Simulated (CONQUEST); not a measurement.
MnS:

```
Mn S
1.0
     3.49801    0.00000    0.00000
     0.00000    3.49801    0.00000
     0.00000    0.00000    4.94693
Mn S
2 2
Direct
  0.00000 0.00000 0.00000
  0.50000 0.50000 0.50000
  0.00000 0.50000 0.25000
  0.50000 0.00000 0.75000
```

The cell is a database's computed one.

- Program: CONQUEST 1.3
- Task: single point
- Functional: PBEsol
- Potentials or basis: PseudoDojo NC PBEsol, DZP, grid cutoff 150 Ha
- k mesh: 8 × 8 × 6
- Occupations: fermi-dirac, width 0.05 eV
- Spin: collinear spin, ferromagnetic start
- Starting moments: [4.0, 4.0, 0.0, 0.0] μB

On this cell: pressure -0.3 GPa; largest force zero by symmetry; net moment 0.60 μB per cell; site moments Mn +0.31, +0.32; S -0.01 μB; band gap on the k mesh none (metal or under the smearing width).

The same run follows on a disturbed copy (atoms moved at random, drawn with an rms of 0.05 Å):

```
CELL_PARAMETERS angstrom
3.49801 0.00000 0.00000
0.00000 3.49801 0.00000
0.00000 0.00000 4.94693
ATOMIC_POSITIONS crystal
Mn 0.00124 0.00361 0.99988
Mn 0.50124 0.50361 0.49988
S 0.49210 0.99750 0.72960
S 0.99210 0.49750 0.22960
```

**Question.** What changes?

**Answer.** The energy (extrapolated to zero smearing) moves by +43.9 meV/atom; pressure 0.7 GPa; largest force 1.599 eV/Å; net moment 0.56 μB per cell; site moments Mn +0.30; S -0.02 μB; band gap on the k mesh none (metal or under the smearing width).

Forces in eV/Å, atoms in the order of the input:
```
Mn  -0.309 -0.425 -1.505
Mn  -0.309 -0.425 -1.505
S    0.309  0.434  1.507
S    0.309  0.434  1.508
```

Caveats: the box holds several primitive cells, so bands are folded and the points are those of the box's own zone; the moment fell far below its start of 4 μB, so a state of higher moment may lie lower in energy; the basis of atomic orbitals isn't converged, which shifts pressures, moduli and gaps; semilocal functionals often make such compounds metallic where correlation or magnetic order opens a gap, which also shifts bond lengths.

Time and hardware: of two timed runs behind this (PBEsol single point), the shorter took 9.5 min of wall time and the longer 14 min, on one thread of Intel Xeon Platinum 8488C (Sapphire Rapids). Launch command: `OMP_NUM_THREADS=1 Conquest`. The hosts were shared with other jobs.
